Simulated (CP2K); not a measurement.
The system is SiNi.

```
Ni Si
1.0
     2.94277    0.00000    0.00000
     0.00000    3.28033    0.00000
     0.00000    0.00000    4.67745
Ni Si
2 2
Cartesian
  1.4714 1.6402 1.6020
  0.0000 0.0000 3.0754
  1.4714 1.6402 3.9438
  0.0000 0.0000 0.7337
```

The cell is a database's computed one.

Base run:

| Property | Result |
| --- | --- |
| Program | CP2K 2026.2 |
| Functional | rev-vdW-DF2 |
| Potentials or basis | GTH_POTENTIALS Ni GTH-PBE-q18; POTENTIAL_UZH Si GTH-PBE-q4; TZVP-MOLOPT-SR-GTH, TZVP-MOLOPT-PBE-GTH basis |
| Density cutoff | 13606 eV |
| k mesh | 9 × 8 × 6 |
| Occupations | fermi-dirac, width 0.05 eV |
| Spin | collinear spin, ferromagnetic start |
| Starting moments | [1.0, 1.0, 0.0, 0.0] μB |

Its results: pressure 5.3 GPa; largest force 0.177 eV/Å.

Task: After a change of settings the same cell gave: pressure 0.9 GPa; largest force 0.116 eV/Å. Which change was it?
A. functional from rev-vdW-DF2 to RPBE
B. functional from rev-vdW-DF2 to vdW-DF2
C. functional from rev-vdW-DF2 to r2SCAN
D. functional from rev-vdW-DF2 to LDA

Result: C.

Caveats: the potentials were made for another functional, which shifts forces and pressure; the basis of atomic orbitals isn't converged, which shifts pressures, moduli and gaps.

Runs at the PBE level aren't shown here.

Time and hardware: 6 timed runs behind this (inputs of 4 atoms) needed 90 s to 3.2 min of wall time each (median 1.7 min), on 2 MPI ranks of Arm Neoverse V2. For example: LDA band structure, 90 s; rev-vdW-DF2 band structure, 97 s; vdW-DF2 band structure, 1.9 min; r2SCAN band structure, 3.2 min. The times give a sense of scale, and aren't a controlled comparison. The hosts were shared with other jobs.
